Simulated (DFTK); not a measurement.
Th:

```
Th
1.0
    -2.05500    2.05500    2.05500
     2.05500   -2.05500    2.05500
     2.05500    2.05500   -2.05500
Th
1
Cartesian
  0.0000 0.0000 0.0000
```

This isn't the form of Th at room conditions, which is fcc.

| Item | Value |
| --- | --- |
| Program | DFTK 0.8.2 |
| Task | single point |
| Functional | PBE |
| Potentials or basis | in-house norm-conserving set (PBE, scalar relativistic) |
| Cutoff | 952 eV |
| k mesh | 9 × 9 × 9 |
| Occupations | fermi-dirac, width 0.05 eV |
| Spin | no spin polarisation |

On this cell: pressure -3.4 GPa; band gap on the k mesh none (metal or under the smearing width).

The same run follows on a disturbed copy (cell strained at random at fixed volume):

```xyz
1
Lattice="-2.1273 1.9922 2.0969 2.0658 -1.9866 2.0297 2.1449 2.0042 -2.0913" Properties=species:S:1:pos:R:3 pbc="T T T"
Th    0.0102    0.0383   -0.0039
```

Task: What does the disturbed cell give?

Result: The energy (extrapolated to zero smearing) moves by -4.9 meV/atom; pressure -3.4 GPa; band gap on the k mesh none (metal or under the smearing width).

Stress tensor (GPa, compression positive):
```
-2.49 -0.17  0.64
-0.17 -4.58 -0.05
 0.64 -0.05 -3.02
```

The energy falls, though the first cell shows no forces: that form is unstable against this distortion, unless noise or another electronic state is at work.

Caveats: spin-orbit coupling is left out, which moves the levels of the heavy elements.

Run times: of two timed runs behind this (PBE single point), the shorter took 92 s of wall time and the longer 24 min, on one thread of AMD EPYC 9B14 (Zen 4). Launch command: `julia --threads=1 run.jl`. The hosts were shared, so the times are rough.
